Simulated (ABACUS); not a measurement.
Wanted: the native input for an ABACUS 3.10.1 run.

- Task: single point
- Functional: PBE
- Potentials or basis: PseudoDojo NC SR 0.4.1 PBE standard
- Cutoff: 1143 eV
- Density cutoff: 4572 eV
- Basis: plane waves
- k mesh: 6 × 6 × 6
- Occupations: fermi-dirac, width 0.05 eV
- Spin: no spin polarisation
- Radial cutoff of the potentials (pseudo_rcut): 7 bohr
- SCF threshold on the density: 1e-08
- Max SCF steps: 100
- Eigensolver: dav
- Mixing: broyden
- Mixing share: 0.7
- Symmetry key: 1
- Bands: 48

ZrSiO4 (Zircon):

```xyz
12
Lattice="-3.3035 3.3035 2.9910 3.3035 -3.3035 2.9910 3.3035 3.3035 -2.9910" Properties=species:S:1:pos:R:3 pbc="T T T"
Zr    0.0000    0.0000    0.0000
Zr    0.0000    3.3035    1.4955
Si    0.0000    0.0000    2.9910
Si    3.3035    0.0000    1.4955
O     2.0885    3.3035    1.0750
O     3.3035   -1.2150    2.5705
O     1.2150    0.0000    4.0660
O     3.3035    1.2150    2.5705
O     2.0885    0.0000    0.4205
O     0.0000    1.2150    1.9160
O     4.5185    0.0000    0.4205
O     3.3035    2.0885   -1.0750
```

One way to write it, as run:

INPUT

```
INPUT_PARAMETERS
suffix              ZrSiO4
calculation         scf
basis_type          pw
pseudo_dir          ./
symmetry            1
dft_functional      pbe
ecutwfc             84
pseudo_rcut         7
nspin               1
nbands              48
ks_solver           dav
smearing_method     fd
smearing_sigma      0.00367493
scf_thr             1e-08
scf_nmax            100
mixing_type         broyden
mixing_beta         0.7
cal_force           1
cal_stress          1
out_chg             1
out_pot             2
out_elf             1
```

STRU

```
ATOMIC_SPECIES
Zr 91.2240 Zr.upf
Si 28.0850 Si.upf
O 15.9990 O.upf

LATTICE_CONSTANT
1.8897261246

LATTICE_VECTORS
-3.3035000000 3.3035000000 2.9910000000
3.3035000000 -3.3035000000 2.9910000000
3.3035000000 3.3035000000 -2.9910000000

ATOMIC_POSITIONS
Direct

Zr
0.0
2
0.0000000000 0.0000000000 0.0000000000 1 1 1
0.7500000000 0.2500000000 0.5000000000 1 1 1

Si
0.0
2
0.5000000000 0.5000000000 0.0000000000 1 1 1
0.2500000000 0.7500000000 0.5000000000 1 1 1

O
0.0
8
0.6797000000 0.4958000000 0.8161000000 1 1 1
0.2458000000 0.9297000000 0.3161000000 1 1 1
0.6797000000 0.8636000000 0.1839000000 1 1 1
0.6136000000 0.9297000000 0.6839000000 1 1 1
0.0703000000 0.3864000000 0.3161000000 1 1 1
0.5042000000 0.3203000000 0.1839000000 1 1 1
0.0703000000 0.7542000000 0.6839000000 1 1 1
0.1364000000 0.3203000000 0.8161000000 1 1 1
```

KPT

```
K_POINTS
0
Gamma
6 6 6 0 0 0
```

Potentials or basis: PseudoDojo NC SR 0.4.1 PBE standard, plane waves.

Run with:

```sh
$ OMP_NUM_THREADS=1 mpirun -np 4 abacus > log
```

Results of the run:

* Pressure: 6.0 GPa
* Largest force: 0.278 eV/Å
* Band gap on the k mesh: 4.75 eV, indirect (least direct gap 4.98 eV)

Caveat: there are fewer bands than atomic start orbitals, so a level may be missed at k points of high symmetry.

It took 67 s on 4 MPI ranks on Intel(R) Xeon(R) 6975P-C (Granite Rapids) (shared host), peak memory 0.68 GiB a rank.
